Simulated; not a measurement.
MnSe:

```
CELL_PARAMETERS angstrom
0.00000 2.91000 2.91000
2.91000 0.00000 2.91000
2.91000 2.91000 0.00000
ATOMIC_POSITIONS crystal
Se 0.75000 0.75000 0.75000
Mn 0.00000 0.00000 0.00000
```

Base run:

```yaml
Program: an electronic-structure code
Functional: PBEsol
Potentials_or_basis: all-electron LAPW, scalar-relativistic
Cutoff: 285 eV
Density_cutoff: 1142 eV
Basis_error_allowed: 0.001 eV/atom
k_mesh: 8 × 8 × 8
Occupations: fermi-dirac, width 0.05 eV
Spin: collinear spin, ferromagnetic start
Starting_moments: "[0.0, 4.0] μB"
Hubbard_terms: Mn d U = 6 eV
```

Its results: band gap on the k mesh 0.84 eV, direct; pressure 5.1 GPa; net moment 5.00 μB per cell; site moments Se +0.00; Mn +4.64 μB.

**Question.** The run is repeated on the same cell with these changes: hubbard terms from Mn d U = 6 eV to Mn d U = 2 eV. What comes out?

**Answer.** Band gap on the k mesh 0.46 eV, indirect (least direct gap 0.51 eV); pressure 2.3 GPa; net moment 5.00 μB per cell; site moments Se +0.08; Mn +4.51 μB.

Caveats: the magnetic state may not be the lowest; U is the effective U less J, on atomic orbitals that reach past the spheres; a cell with one magnetic atom can't hold antiferromagnetic order, which such compounds often take.

A k mesh can miss the band edges.

Not every run made on this cell is shown here.

Timing: of two timed runs behind this (inputs of 2 atoms), the shorter took 19 s of wall time and the longer 20 s, on 2 threads of Arm Neoverse V2. Launch command: `dft run input.yaml --threads 2 --pin off --max-ram 6144MiB --backend cpu --events-out ev --progress --plain --runs-dir out`. The hosts were shared, so the times are rough. The program was a development build.
